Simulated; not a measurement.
**Density of states of ThSi2Au2**

```cif
data_structure
_symmetry_space_group_name_H-M 'I4/mmm'
_symmetry_Int_Tables_number 139
_cell_length_a 4.2950
_cell_length_b 4.2950
_cell_length_c 10.3470
_cell_angle_alpha 90.000
_cell_angle_beta 90.000
_cell_angle_gamma 90.000
_cell_volume 190.87
loop_
_atom_site_label
_atom_site_type_symbol
_atom_site_symmetry_multiplicity
_atom_site_Wyckoff_symbol
_atom_site_fract_x
_atom_site_fract_y
_atom_site_fract_z
_atom_site_occupancy
Th1 Th 2 a 0.00000 0.00000 0.00000 1
Si1 Si 4 e 0.00000 0.00000 0.37500 1
Au1 Au 4 d 0.00000 0.50000 0.25000 1
```

The runs use the primitive cell with vectors (-2.147, 2.147, 5.173), (2.147, -2.147, 5.173), (2.147, 2.147, -5.173) Å, to which the k mesh refers.

The cell comes from COD entry 1510462, which wasn't checked; take it as a given geometry. Its inner coordinates are ideal values, not refined ones.

Spin–orbit coupling is left out, though it moves levels of the heavy atoms by tenths of an eV or more.

Method: DFT, PBE, all-electron LAPW, scalar-relativistic.

Sampling and basis: a Γ-centred 9×9×11 k mesh, Fermi–Dirac smearing of 0.05 eV, basis error target 1 meV/atom, no spin polarisation; this mesh doesn't keep the crystal's whole symmetry, which leaves small spurious terms.

(1) Where is the centre of the filled Au 5d states between -14 eV and the top of the filled states?

(2) Tabulate the density of states.

## Answers

(1) -5.90 eV from the Fermi level.

(2) States per eV and cell, averaged over 0.6 eV, from -9.4 to 3.0 eV, with energies (bin centres) from the Fermi level; empty bins are left out. The partial columns, the largest 5 alone, are projections on Löwdin-orthogonalised atomic shells (those that the program's projection atoms carry: the occupied ones and, for some elements, an empty d or f shell; other empty shells have no column), summed over atoms of an element. Weights on diffuse s and p shells depend on that basis and aren't pure angular character.
```csv
E (eV),total,Au 5d,Th 5f,Si 3p,Th 6d,Si 3s
-9.2,1.21,0.41,0.01,0.13,0.07,0.52
-8.0,1.37,0.74,0.01,0.29,0.06,0.04
-7.4,4.25,2.79,0.02,0.81,0.13,0.09
-6.8,6.09,4.70,0.02,0.81,0.21,0.03
-6.2,8.68,6.96,0.04,0.92,0.28,0.10
-5.6,9.65,8.42,0.05,0.51,0.26,0.13
-5.0,3.84,2.73,0.04,0.58,0.15,0.16
-4.4,2.00,0.87,0.03,0.68,0.11,0.10
-3.8,0.65,0.24,0.01,0.21,0.06,0.05
-3.2,2.63,0.83,0.05,0.77,0.44,0.22
-2.6,2.71,0.70,0.07,1.07,0.44,0.11
-2.0,3.30,0.64,0.10,1.30,0.87,0.12
-1.4,2.25,0.38,0.15,0.76,0.68,0.10
-0.8,1.48,0.20,0.18,0.47,0.44,0.06
-0.2,1.40,0.14,0.33,0.35,0.36,0.05
0.4,3.40,0.19,1.16,0.47,0.88,0.25
1.0,5.88,0.15,3.94,0.40,0.66,0.14
1.6,14.02,0.18,11.67,0.26,1.29,0.21
2.2,4.10,0.18,2.06,0.29,0.77,0.51
2.8,5.36,0.17,1.76,0.70,1.52,0.36
```

Cost: the run behind this (5 atoms in its input) needed 6.3 min of wall time on 2 threads (processor not recorded). The program was a development build.
